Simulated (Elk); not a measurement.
# Ce: Kohn–Sham core eigenvalues

```xyz
2
Lattice="1.5470 -3.0035 0.0000 1.5470 3.0035 0.0000 0.0000 0.0000 5.2460" Properties=species:S:1:pos:R:3 pbc="T T T"
Ce    1.5470   -2.3728    3.9345
Ce    1.5470    2.3728    1.3115
```

Atoms are numbered in the order listed.

The geometry is COD entry 1533274, unchecked; take it as a test cell.

Semilocal functionals without a Hubbard term describe localised f shells poorly; where the shell is localised, the real material differs.

Computed with DFT, PBE, all-electron APW+lo, Dirac cores, scalar-relativistic bands (Elk 11.2.3 with local patches).

Settings: a Γ-centred 10×10×6 k mesh, Fermi–Dirac smearing of 0.0544 eV, R·Kmax = 8 on the mean sphere radius, lmax = 10, spin-polarised from start moments Ce1 up, Ce2 up (the moments died away, and the run ended non-magnetic); no run of a second program bears this one out, and levels, gaps and moments can depend on Elk's basis and start.

Levels are Kohn–Sham eigenvalues in eV below the Fermi level. Cores are solved by the Dirac equation on point nuclei, without Breit or QED terms; the bands are scalar-relativistic. These are initial-state values: measured binding energies are usually larger (except deep s levels of the heaviest atoms), while splittings and shifts carry over better.

List the core levels of Ce1.

1s 40230.2, 2s 6433.6, 2p1/2 6073.6, 2p3/2 5627.0, 3s 1380.75, 3p1/2 1228.37, 3p3/2 1140.60, 3d3/2 874.33, 3d5/2 855.48, 4s 274.51, 4p1/2 217.90, 4p3/2 199.03, 4d3/2 106.12, 4d5/2 102.81.

What are the spin–orbit splittings of the core shells of Ce1?

2p 446.6 eV, 3p 87.8 eV, 3d 18.9 eV, 4p 18.9 eV, 4d 3.3 eV.

Cost: the Elk run behind this (2 atoms in its input) took 15 min (wall time) on one thread of Arm Neoverse V1. The command was `OMP_NUM_THREADS=1 elk`. The host was shared, so the time is rough.
